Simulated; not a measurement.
# Li2SnH10O8 — ¹⁷O nuclear quadrupole resonance

Cell: a computed structure from the Materials Project (it need not be an observed phase), taken as it stands.

Space group P2_1/c (No. 14); a = 6.0163, b = 10.2200, c = 5.9449 Å, β = 117.97°.

| site | Wyckoff | site symmetry | x | y | z |
| --- | --- | --- | --- | --- | --- |
| Li | 4e | 1 | 0.8281 | 0.9348 | 0.6563 |
| Sn | 2b | -1 | 0.5000 | 0.0000 | 0.0000 |
| H7 | 4e | 1 | 0.4315 | 0.8761 | 0.6071 |
| H11 | 4e | 1 | 0.3461 | 0.2118 | 0.7093 |
| H15 | 4e | 1 | 0.1955 | 0.8009 | 0.8686 |
| H19 | 4e | 1 | 0.8558 | 0.1249 | 0.8509 |
| H23 | 4e | 1 | 0.0233 | 0.1318 | 0.6946 |
| O27 | 4e | 1 | 0.5871 | 0.8825 | 0.7695 |
| O31 | 4e | 1 | 0.2854 | 0.1207 | 0.6915 |
| O35 | 4e | 1 | 0.1736 | 0.8934 | 0.8992 |
| O39 | 4e | 1 | 0.8486 | 0.1299 | 0.6784 |

One atom of each set is listed.

Level of theory: DFT, PBE, plane waves and PAW, scalar-relativistic, 420 eV cutoff, Γ-centred 5×3×5 k-points, Fermi–Dirac smearing 0.02 eV.

¹⁷O: I = 5/2, Q = -25.58 mb (year-2017 value). Static lattice, zero field.

Question: Predict the zero-field ¹⁷O lines of each site.

Answer: For I = 5/2 and η = 0 the lines are 3|C_Q|/20 and twice that; η pulls their ratio below 2. At large η the states mix, and weaker lines appear at sums of the main ones; lines under 5 % of the strongest are left out.

```csv
site,atoms,V_zz (10²¹ V/m²),C_Q (MHz),η,line frequencies (MHz)
O27,4,-9.22,5.70,0.99,"1.50, 1.51, 3.01"
O31,4,9.58,-5.93,0.73,"1.30, 1.64, 2.94"
O35,4,9.41,-5.82,0.78,"1.33, 1.59, 2.92"
O39,4,9.68,-5.99,0.98,"1.56, 1.59, 3.15"
```

At this cell the PBE pressure is 5 GPa, so with PBE the cell would grow if it were relaxed. The entry's cell may itself be off. The largest force is 0.4 eV/Å, so the atoms aren't at the calculated equilibrium and relaxing them would move these values. Without spin–orbit coupling (the program notes it for Sn) the gradients can shift by some per cent, and by up to a factor of two, as the program warns.

The run took 56 s of wall time (56 s of CPU time) and 1.1 GiB at its peak, on 1 thread of Intel Xeon 6975P-C (Granite Rapids) (x86_64; 48 cores open to the job, memory cap 2.5 GiB, no GPU), a shared host with a load of 0.6 a core.
